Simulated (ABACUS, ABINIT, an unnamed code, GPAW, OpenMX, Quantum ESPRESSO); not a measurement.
TaF3: programs and potentials compared

```xyz
4
Lattice="3.9012 0.0000 0.0000 0.0000 3.9012 0.0000 0.0000 0.0000 3.9012" Properties=species:S:1:pos:R:3 pbc="T T T"
Ta    0.0000    0.0000    0.0000
F     0.0000    0.0000    1.9506
F     0.0000    1.9506    0.0000
F     1.9506    0.0000    0.0000
```

Alike in all runs: task single point; functional PBE; k mesh 7 × 7 × 7; occupations fermi-dirac, width 0.05 eV; no spin polarisation; no spin-orbit coupling. Pressure is positive in compression and, in plane waves, holds the error of the finite cutoff, which the unnamed code's Pulay term estimates and takes out.

| program and potentials | plane-wave cutoff (eV) | notes | pressure (GPa) |
| --- | --- | --- | --- |
| Quantum ESPRESSO, SSSP 1.3 efficiency PBE | 748 | - | 25.93 |
| unnamed code, unnamed-code PAW (earlier soft set) | 420 | Pulay term of +0.32 GPa included | 25.56 |
| ABACUS, PseudoDojo NC SR 0.4.1 PBE standard, plane waves | 1143 | - | 24.71 |
| GPAW, GPAW PAW data sets (gpaw-data 1.2.1) | 800 | - | 24.76 |
| OpenMX, OpenMX 2013 PBE set, Ta7.0-s3p2d2f1, F6.0-s2p2d1, grid cutoff 400 Ry | - | atomic basis | 23.46 |
| ABINIT, JTH PAW PBE v2.0 | 626 | - | 25.11 |

The pressure spans 23.46 (OpenMX, OpenMX 2013 PBE set, Ta7.0-s3p2d2f1, F6.0-s2p2d1, grid cutoff 400 Ry) to 25.93 GPa (Quantum ESPRESSO, SSSP 1.3 efficiency PBE). The cell lies far from this level's equilibrium. Rows in atomic bases carry the error of their basis and grid, which can be large.

Differences between rows come from potentials, basis sets and numerical settings, since the functional is the same but for its coding. Runs on potential files found faulty are left out.

Wall time with 4 atoms in the input: PBE single point in the unnamed code, 1.5 s on one thread. The hosts were shared, and the unnamed code was a development build. The version of Quantum ESPRESSO was 7.5.
